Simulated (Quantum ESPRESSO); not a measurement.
# PtRh (R-3m) in Quantum ESPRESSO: equation of state

How stiff is PtRh in PBE, and what volume does it want? The cell is scaled to several volumes.

All numbers are computed with Quantum ESPRESSO 7.5; they aren't measurements. Logs are shortened: lines on timing, memory, paths and dates and some standing lists are left out, and cuts for length are marked.

### 1 The crystal as given

Symmetry: R-3m, No. 166, trigonal system. The conventional cell has a = 2.741 Å, b = 2.741 Å, c = 13.429 Å, α = 90.00°, β = 90.00°, γ = 120.00°. Around Pt (site symmetry -3m) lie 6 Pt at 2.74 Å and 6 Rh at 2.74 Å. Around Rh (site symmetry -3m) lie 6 Rh at 2.74 Å and 6 Pt at 2.74 Å.

The cell comes from a database or a generator and needn't be the stable form of this composition.

### 2 Single point, PBE, 13.68 Å³/atom

pw.in

```
&CONTROL
  calculation = 'scf'
  prefix = 'pwscf'
  outdir = './tmp'
  pseudo_dir = './pseudo'
  tstress = .true.
  disk_io = 'nowf'
/
&SYSTEM
  ibrav = 0
  nat = 2
  ntyp = 2
  ecutwfc = 60
  ecutrho = 440
  nbnd = 24
  occupations = 'smearing'
  smearing = 'fd'
  degauss = 0.00367493
/
&ELECTRONS
  conv_thr = 4d-10
  electron_maxstep = 120
  mixing_beta = 0.5
/
ATOMIC_SPECIES
Pt   195.0840 pt_pbe_v1.4.uspp.F.UPF
Rh   102.9055 Rh_ONCV_PBE-1.0.oncvpsp.upf
CELL_PARAMETERS angstrom
   1.3422883049    0.7749705142    4.3848625432
  -1.3422883049    0.7749705142    4.3848625432
   0.0000000000   -1.5499410283    4.3848625432
ATOMIC_POSITIONS crystal
Pt     0.0000000000    0.0000000000    0.0000000000
Rh     0.5000000000    0.5000000000    0.5000000000
K_POINTS automatic
11 11 11 0 0 0
```

Potentials or basis: SSSP 1.3 efficiency PBE.

Run with:

```console
> OMP_NUM_THREADS=1 mpirun -n 2 pw.x -nk 2 -in pw.in > pw.out
```

pw.out:

```text
This program is part of the open-source Quantum ESPRESSO suite
     for quantum simulation of materials; please cite
[... 13 lines left out ...]
     --------------------
     sticks:   dense  smooth     PW     G-vecs:    dense   smooth      PW
     Sum        1489     813    279                28729    11627    2309

     Using Slab Decomposition

     bravais-lattice index     =            0
     lattice parameter (alat)  =       8.7886  a.u.
     unit-cell volume          =     184.6864 (a.u.)^3
     number of atoms/cell      =            2
     number of atomic types    =            2
     number of electrons       =        33.00
     number of Kohn-Sham states=           24
     kinetic-energy cutoff     =      60.0000  Ry
     charge density cutoff     =     440.0000  Ry
     scf convergence threshold =      4.0E-10
     mixing beta               =       0.5000
     number of iterations used =            8  plain     mixing
     Exchange-correlation= PBE
                           (   1   4   3   4   0   0   0)

     celldm(1)=   8.788616  celldm(2)=   0.000000  celldm(3)=   0.000000
     celldm(4)=   0.000000  celldm(5)=   0.000000  celldm(6)=   0.000000

     crystal axes: (cart. coord. in units of alat)
               a(1) = (   0.288619   0.166634   0.942832 )
               a(2) = (  -0.288619   0.166634   0.942832 )
               a(3) = (   0.000000  -0.333268   0.942832 )

     reciprocal axes: (cart. coord. in units 2 pi/alat)
               b(1) = (  1.732391  1.000196  0.353545 )
               b(2) = ( -1.732391  1.000196  0.353545 )
               b(3) = ( -0.000000 -2.000392  0.353545 )

     PseudoPot. # 1 for Pt read from file:
     pt_pbe_v1.4.uspp.F.UPF
     Pseudo is Ultrasoft + core correction, Zval = 16.0
     Generated by new atomic code, or converted to UPF format
     Using radial grid of  985 points,  6 beta functions with:
                l(1) =   0
                l(2) =   0
                l(3) =   1
                l(4) =   1
                l(5) =   2
                l(6) =   2
     Q(r) pseudized with  8 coefficients,  rinner =    1.300   1.300   1.300
                                                       1.300   1.300

     PseudoPot. # 2 for Rh read from file:
     Rh_ONCV_PBE-1.0.oncvpsp.upf
     Pseudo is Norm-conserving, Zval = 17.0
     Generated using ONCVPSP code by D. R. Hamann
     Using radial grid of 1442 points,  6 beta functions with:
                l(1) =   0
                l(2) =   0
                l(3) =   1
                l(4) =   1
                l(5) =   2
                l(6) =   2

     atomic species   valence    mass     pseudopotential
     Pt               16.00   195.08400     Pt( 1.00)
     Rh               17.00   102.90550     Rh( 1.00)

     12 Sym. Ops., with inversion, found

   Cartesian axes

     site n.     atom                  positions (alat units)
         1        Pt     tau(   1) = (   0.0000000   0.0000000   0.0000000  )
         2        Rh     tau(   2) = (   0.0000000   0.0000000   1.4142482  )

     number of k points=   146  Fermi-Dirac smearing, width (Ry)=  0.0037

     Number of k-points >= 100: set verbosity='high' to print them.

     Dense  grid:    28729 G-vectors     FFT dimensions: (  60,  60,  60)

     Smooth grid:    11627 G-vectors     FFT dimensions: (  45,  45,  45)

     Initial potential from superposition of free atoms

     starting charge      32.4996, renormalised to      33.0000

     negative rho (up, down):  1.855E-01 0.000E+00
     Starting wfcs are   22 randomized atomic wfcs +    2 random wfcs

     Self-consistent Calculation

     iteration #  1     ecut=    60.00 Ry     beta= 0.50
     Davidson diagonalization with overlap
     ethr =  1.00E-02,  avg # of iterations =  4.3

     negative rho (up, down):  1.713E-01 0.000E+00

     total energy              =    -426.01690879 Ry
     estimated scf accuracy    <       2.90910022 Ry

     iteration #  2     ecut=    60.00 Ry     beta= 0.50
     Davidson diagonalization with overlap
     ethr =  8.82E-03,  avg # of iterations =  2.1

     negative rho (up, down):  1.748E-01 0.000E+00

     total energy              =    -426.50311149 Ry
     estimated scf accuracy    <      12.30872385 Ry

     iteration #  3     ecut=    60.00 Ry     beta= 0.50
     Davidson diagonalization with overlap
     ethr =  8.82E-03,  avg # of iterations =  2.0

     negative rho (up, down):  1.760E-01 0.000E+00

     total energy              =    -427.55244256 Ry
     estimated scf accuracy    <       0.35417066 Ry

     iteration #  4     ecut=    60.00 Ry     beta= 0.50
     Davidson diagonalization with overlap
     ethr =  1.07E-03,  avg # of iterations =  2.0

     negative rho (up, down):  1.751E-01 0.000E+00

     total energy              =    -427.60361822 Ry
     estimated scf accuracy    <       0.09167852 Ry

     iteration #  5     ecut=    60.00 Ry     beta= 0.50
     Davidson diagonalization with overlap
     ethr =  2.78E-04,  avg # of iterations =  1.1

     negative rho (up, down):  1.751E-01 0.000E+00

     total energy              =    -427.61179410 Ry
     estimated scf accuracy    <       0.00180423 Ry

     iteration #  6     ecut=    60.00 Ry     beta= 0.50
     Davidson diagonalization with overlap
     ethr =  5.47E-06,  avg # of iterations =  4.2

     negative rho (up, down):  1.751E-01 0.000E+00

     total energy              =    -427.61202182 Ry
     estimated scf accuracy    <       0.00028449 Ry

     iteration #  7     ecut=    60.00 Ry     beta= 0.50
     Davidson diagonalization with overlap
     ethr =  8.62E-07,  avg # of iterations =  1.1

     negative rho (up, down):  1.752E-01 0.000E+00

     total energy              =    -427.61202244 Ry
     estimated scf accuracy    <       0.00003679 Ry

     iteration #  8     ecut=    60.00 Ry     beta= 0.50
     Davidson diagonalization with overlap
     ethr =  1.11E-07,  avg # of iterations =  1.3

     negative rho (up, down):  1.752E-01 0.000E+00

     total energy              =    -427.61202748 Ry
     estimated scf accuracy    <       0.00000258 Ry

     iteration #  9     ecut=    60.00 Ry     beta= 0.50
     Davidson diagonalization with overlap
     ethr =  7.82E-09,  avg # of iterations =  2.0

     negative rho (up, down):  1.752E-01 0.000E+00

     total energy              =    -427.61202757 Ry
     estimated scf accuracy    <       0.00000039 Ry

     iteration # 10     ecut=    60.00 Ry     beta= 0.50
     Davidson diagonalization with overlap
     ethr =  1.18E-09,  avg # of iterations =  1.8

     negative rho (up, down):  1.752E-01 0.000E+00

     total energy              =    -427.61202762 Ry
     estimated scf accuracy    <       0.00000024 Ry

     iteration # 11     ecut=    60.00 Ry     beta= 0.50
     Davidson diagonalization with overlap
     ethr =  7.37E-10,  avg # of iterations =  1.1

     negative rho (up, down):  1.752E-01 0.000E+00

     total energy              =    -427.61202765 Ry
     estimated scf accuracy    <       0.00000004 Ry

     iteration # 12     ecut=    60.00 Ry     beta= 0.50
     Davidson diagonalization with overlap
     ethr =  1.14E-10,  avg # of iterations =  1.4

     negative rho (up, down):  1.752E-01 0.000E+00

     End of self-consistent calculation

     Number of k-points >= 100: set verbosity='high' to print the bands.

     the Fermi energy is    24.5713 ev

!    total energy              =    -427.61202765 Ry
     estimated scf accuracy    <          2.0E-10 Ry
     smearing contrib. (-TS)   =      -0.00228646 Ry
     internal energy E=F+TS    =    -427.60974119 Ry

     The total energy is F=E-TS. E is the sum of the following terms:
     one-electron contribution =     -57.11479366 Ry
     hartree contribution      =      56.59336578 Ry
     xc contribution           =     -79.02803360 Ry
     ewald contribution        =    -348.06027971 Ry

     convergence has been achieved in  12 iterations

     Computing stress (Cartesian axis) and pressure

     negative rho (up, down):  1.752E-01 0.000E+00
          total   stress  (Ry/bohr**3)                   (kbar)     P=      247.96
   0.00169205  -0.00000000   0.00000000          248.91       -0.00        0.00
   0.00000000   0.00169205  -0.00000000            0.00      248.91       -0.00
  -0.00000000  -0.00000000   0.00167278           -0.00       -0.00      246.07

=------------------------------------------------------------------------------=
   JOB DONE.
=------------------------------------------------------------------------------=
```

Run time: 82 s. Hardware: 2 MPI ranks of Intel Xeon Platinum 8488C (Sapphire Rapids), shared host; peak memory 0.3 GiB.

What came out:

```
Free energy            : -5817.9580 eV
Pressure               : 24.8 GPa
Band gap on the k mesh : none (metal or under the smearing width)
```

### 3 Single point, PBE, 13.97 Å³/atom

pw.in: that of step 2 with these lines changed.

```diff
@@ -28,5 +28,5 @@
 CELL_PARAMETERS angstrom
-   1.3422883049    0.7749705142    4.3848625432
-  -1.3422883049    0.7749705142    4.3848625432
-   0.0000000000   -1.5499410283    4.3848625432
+   1.3517413509    0.7804282328    4.4157428743
+  -1.3517413509    0.7804282328    4.4157428743
+   0.0000000000   -1.5608564656    4.4157428743
 ATOMIC_POSITIONS crystal
```

Potentials or basis: SSSP 1.3 efficiency PBE.

Run with:

```console
> OMP_NUM_THREADS=1 mpirun -n 2 pw.x -nk 2 -in pw.in > pw.out
```

Run time: 90 s. Hardware: 2 MPI ranks of Intel Xeon Platinum 8488C (Sapphire Rapids), shared host; peak memory 0.32 GiB.

The run converged. Its results:

```yaml
Free_energy: -5818.0361 eV
Pressure: 17.2 GPa
Band_gap_on_the_k_mesh: none (metal or under the smearing width)
```

### 4 Single point, PBE, 14.27 Å³/atom

pw.in: that of step 3 with these lines changed.

```diff
@@ -28,5 +28,5 @@
 CELL_PARAMETERS angstrom
-   1.3517413509    0.7804282328    4.4157428743
-  -1.3517413509    0.7804282328    4.4157428743
-   0.0000000000   -1.5608564656    4.4157428743
+   1.3610639997    0.7858106666    4.4461972358
+  -1.3610639997    0.7858106666    4.4461972358
+   0.0000000000   -1.5716213331    4.4461972358
 ATOMIC_POSITIONS crystal
```

Run with:

```console
> OMP_NUM_THREADS=1 mpirun -n 2 pw.x -nk 2 -in pw.in > pw.out
```

Wall time 83 s (2 MPI ranks of Intel Xeon Platinum 8488C (Sapphire Rapids), shared host); peak memory 0.32 GiB.

The run converged. Its results:

```
Free energy            : -5818.0884 eV
Pressure               : 10.5 GPa
Band gap on the k mesh : none (metal or under the smearing width)
```

### 5 Single point, PBE, 14.56 Å³/atom

pw.in: that of step 4 with these lines changed.

```diff
@@ -28,5 +28,5 @@
 CELL_PARAMETERS angstrom
-   1.3610639997    0.7858106666    4.4461972358
-  -1.3610639997    0.7858106666    4.4461972358
-   0.0000000000   -1.5716213331    4.4461972358
+   1.3702606570    0.7911203592    4.4762400203
+  -1.3702606570    0.7911203592    4.4762400203
+   0.0000000000   -1.5822407183    4.4762400203
 ATOMIC_POSITIONS crystal
```

Run with:

```console
> OMP_NUM_THREADS=1 mpirun -n 2 pw.x -nk 2 -in pw.in > pw.out
```

Wall time 93 s (2 MPI ranks of Intel Xeon Platinum 8488C (Sapphire Rapids), shared host); peak memory 0.32 GiB.

The run converged. Its results:

* Free energy: -5818.1176 eV
* Pressure: 4.6 GPa
* Band gap on the k mesh: none (metal or under the smearing width)

### 6 Single point, PBE, 14.85 Å³/atom

pw.in: that of step 5 with these lines changed.

```diff
@@ -28,5 +28,5 @@
 CELL_PARAMETERS angstrom
-   1.3702606570    0.7911203592    4.4762400203
-  -1.3702606570    0.7911203592    4.4762400203
-   0.0000000000   -1.5822407183    4.4762400203
+   1.3793354954    0.7963597196    4.5058848579
+  -1.3793354954    0.7963597196    4.5058848579
+   0.0000000000   -1.5927194390    4.5058848579
 ATOMIC_POSITIONS crystal
```

Potentials or basis: SSSP 1.3 efficiency PBE.

Run with:

```console
> OMP_NUM_THREADS=1 mpirun -n 2 pw.x -nk 2 -in pw.in > pw.out
```

Run time: 87 s. Hardware: 2 MPI ranks of Intel Xeon Platinum 8488C (Sapphire Rapids), shared host; peak memory 0.32 GiB.

It converged, with:

```
Free energy            : -5818.1264 eV
Pressure               : -0.7 GPa
Band gap on the k mesh : none (metal or under the smearing width)
```

### 7 Single point, PBE, 15.14 Å³/atom

pw.in: that of step 6 with these lines changed.

```diff
@@ -28,5 +28,5 @@
 CELL_PARAMETERS angstrom
-   1.3793354954    0.7963597196    4.5058848579
-  -1.3793354954    0.7963597196    4.5058848579
-   0.0000000000   -1.5927194390    4.5058848579
+   1.3882924703    0.8015310315    4.5351446703
+  -1.3882924703    0.8015310315    4.5351446703
+   0.0000000000   -1.6030620629    4.5351446703
 ATOMIC_POSITIONS crystal
```

Run with:

```console
> OMP_NUM_THREADS=1 mpirun -n 2 pw.x -nk 2 -in pw.in > pw.out
```

Wall time 91 s (2 MPI ranks of Intel Xeon Platinum 8488C (Sapphire Rapids), shared host); peak memory 0.34 GiB.

It converged, with:

- Free energy: -5818.1173 eV
- Pressure: -5.3 GPa
- Band gap on the k mesh: none (metal or under the smearing width)

### 8 Single point, PBE, 15.43 Å³/atom

pw.in: that of step 7 with these lines changed.

```diff
@@ -28,5 +28,5 @@
 CELL_PARAMETERS angstrom
-   1.3882924703    0.8015310315    4.5351446703
-  -1.3882924703    0.8015310315    4.5351446703
-   0.0000000000   -1.6030620629    4.5351446703
+   1.3971353359    0.8066364623    4.5640317209
+  -1.3971353359    0.8066364623    4.5640317209
+   0.0000000000   -1.6132729245    4.5640317209
 ATOMIC_POSITIONS crystal
```

Run with:

```console
> OMP_NUM_THREADS=1 mpirun -n 2 pw.x -nk 2 -in pw.in > pw.out
```

It took 91 s on 2 MPI ranks of Intel Xeon Platinum 8488C (Sapphire Rapids), shared host; peak memory 0.34 GiB.

It converged, with:

```yaml
Free_energy: -5818.0923 eV
Pressure: -9.4 GPa
Band_gap_on_the_k_mesh: none (metal or under the smearing width)
```

### 9 Equation of state, PBE

Potentials or basis: SSSP 1.3 efficiency PBE.

No new run: the results of the series are fitted here.

What came out:

| Item | Value |
| --- | --- |
| Equilibrium volume | 14.84 Å³/atom |
| Bulk modulus at fixed shape and positions | 253 GPa |
| Pressure derivative of the bulk modulus | 5.2 |

Energy against volume, from the lowest point:
```tsv
volume (Å³/atom)	energy (meV/atom)
13.684	84.21
13.975	45.15
14.266	19.04
14.557	4.44
14.848	0.00
15.140	4.56
15.431	17.05
```

Caveat: the cell was scaled at fixed shape and fractional positions, which overstates the stiffness of a crystal with free parameters, most of all of layers and chains.
